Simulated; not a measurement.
The calculation used DFT PBE, scalar-relativistic, plane waves, PAW. All cells share a 420 eV cutoff and Γ-centred k meshes spaced at most about 0.3 Å⁻¹ (about 0.25 or finer for metals, 2π included). No spin polarisation in the final relaxations.

Temperature and zero-point effects are left out.

Compare these two cells of GePt2, each relaxed at this level.

A. Space group P4_2/nnm (No. 134), tetragonal, a = 3.802 Å, c = 8.294 Å. Around Ge lie 4 Pt at 2.47 Å; around Pt lie 2 Ge at 2.47 Å and 4 Pt at 2.69 Å.

B. Space group R-3m (No. 166), trigonal, a = 4.705 Å, c = 7.851 Å. Ge is surrounded by 2 Pt at 2.48 Å and 6 Pt at 2.72 Å; Pt has 1 Ge at 2.48 Å, 3 Ge at 2.72 Å and 4 Pt at 2.73–2.88 Å.

Task: Which is lower in energy, and by how much?

Result: B is lower, by 181 meV/atom. A has space group P4_2/nnm (No. 134), 20.0 Å³/atom and no gap on its mesh; B has space group R-3m (No. 166), 16.7 Å³/atom and no gap. Counting Ge atoms around Pt (those within 1.25 times the shortest such distance or 1.15 times the sum of covalent radii; a plus sign parts nearer from farther groups), A has Pt 2 and B has Pt 1+3. The denser one is the lower, and pressure would at first widen the difference. Both come from invented guesses. A third cell relaxed alike, in P-62m (a Materials Project cell), lies 217 meV/atom below the lower of the two.

Spin–orbit coupling, which can matter for Pt, is left out. Cells relaxed within their symmetry can be saddle points.

Timing: 3 of the runs behind this (PBE cell relaxation; inputs of 3 to 9 atoms) needed 70 s to 6 min of wall time each, on one thread of Intel Xeon at 2.7 GHz. Launch command: `dft run input.yaml --threads 1 --pin off --max-ram 2560MiB --backend cpu --events-out ev --progress --plain --runs-dir out`. The hosts were shared, and the program was a development build.
